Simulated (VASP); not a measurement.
# LaN under changes of volume

One of the cells (19.039 Å³/atom); the others are scaled copies at fixed shape and fractional positions:

```
CELL_PARAMETERS angstrom
4.48801 0.00000 0.00000
0.00000 4.48801 0.00000
0.00000 0.00000 3.78098
ATOMIC_POSITIONS crystal
La 0.00000 0.50000 0.73851
La 0.50000 0.00000 0.26149
N 0.00000 0.00000 0.00000
N 0.50000 0.50000 0.00000
```

The cell comes from a database or a generator and needn't be the stable form of this composition.

- Program: VASP 6.6.1
- Functional: PBEsol
- Potentials or basis: VASP PAW PBE potentials, release 64 (La, N)
- Cutoff: 520 eV
- k mesh: 6 × 6 × 7
- Occupations: fermi-dirac, width 0.05 eV
- Spin: no spin polarisation

```csv
volume (Å³/atom),energy over the lowest point (meV/atom),pressure (GPa),gap on the mesh (eV),largest force (eV/Å)
17.546,3.72,2.9,1.60,0.611
17.919,0.00,0.2,1.61,0.335
18.293,2.08,-2.1,1.61,0.079
19.039,21.44,-6.2,1.59,0.378
19.413,?,?,?,?
19.786,57.81,-9.5,1.44,0.771
```

What does the run at 19.413 Å³/atom give?

Energy over the lowest point 37.71 meV/atom; pressure -7.9 GPa; gap on the mesh 1.52 eV; largest force 0.582 eV/Å.

Worked out: A Birch-Murnaghan fit of order 3 (a polynomial in V^(-2/3)) to the other rows has its minimum at 17.97 Å³/atom with B0 = V·E''(V) = 119 GPa and B' = 4.1 at fixed shape and positions, which overstates the stiffness. It gives 37.74 meV/atom at 19.413 Å³/atom, against the run's 37.71, and -dE/dV = -7.8 GPa, against -7.9. A parabola through the other rows of the gap, of slope -3.25 eV per unit of ln V there, gives 1.52 eV, against the run's 1.52.

Energies are extrapolated to zero smearing.

Caveats: the PAW data sets were made with another functional, which shifts forces and pressure a little; spin-orbit coupling is left out, which moves the levels of the heavy elements; an odd mesh through Γ misses points on the zone boundary, where band edges often lie.

Timing: 6 timed runs behind this (PBEsol equation of state; inputs of 4 atoms) took 75 to 94 s of wall time each (median 89 s), on one MPI rank of Intel Xeon Platinum 8488C (Sapphire Rapids). Launch command: `mpirun -np 1 vasp_std > vasp.out`. The hosts were shared with other jobs, which can slow a run.
